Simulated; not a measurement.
## RuN: do energies and stresses tell the same story?

All numbers below come from an electronic-structure code, DFT r2SCAN, scalar-relativistic, plane waves, PAW.

Cutoff 500 eV; k points 16×16×16 on the computed 2-atom cell (Γ-centred); Gaussian smearing, width 0.10 eV; no spin polarisation.

Relaxed cell: F-43m, a = 4.525 Å, b = 4.525 Å, c = 4.525 Å, α = 90.00°, β = 90.00°, γ = 90.00°, 2 atoms in the primitive cell. Whether it is the stable form of this composition wasn't checked.

Energies at zero smearing and pressures from the stress tensor, at volumes with shape and atoms relaxed:
```
V (Å³/atom) E − E(first) (meV/atom) P (GPa)
     10.890                     0.00    19.99
     11.238                   -31.26     9.17
     11.585                   -40.92     0.01
     11.933                   -32.27    -7.74
     12.280                    -8.15   -14.30
```

Question: Check P = −dE/dV between neighbouring volumes, and get the bulk modulus from the pressures alone.

Answer: With 1 eV/Å³ = 160.2 GPa:
```
middle V (Å³/atom)  −ΔE/ΔV (GPa) mean P (GPa)
            11.064        14.411        14.580
            11.411         4.450         4.593
            11.759        -3.984        -3.863
            12.107       -11.122       -11.019
```

The two differ by 0.17 GPa at most. The mean of two end pressures misses the average over a step by about ΔV² P″/12, up to 0.15 GPa here; with that taken off 0.02 GPa remains. Around V = 11.585 Å³/atom, the two neighbours give B = −V ΔP/ΔV = 11.585 × 16.91 / 0.695 = 281.9 GPa, against B0 = 280.4 GPa from the Birch–Murnaghan fit of the energies.

Spin polarisation was left out, and a magnetic state may lie lower.

A ferromagnetic start lost its moments in a first run, so spin was left out; other magnetic orders weren't tried.

Cost: 6 runs of about 2.2 core-minutes in all, on Arm Neoverse V2 (shared hosts).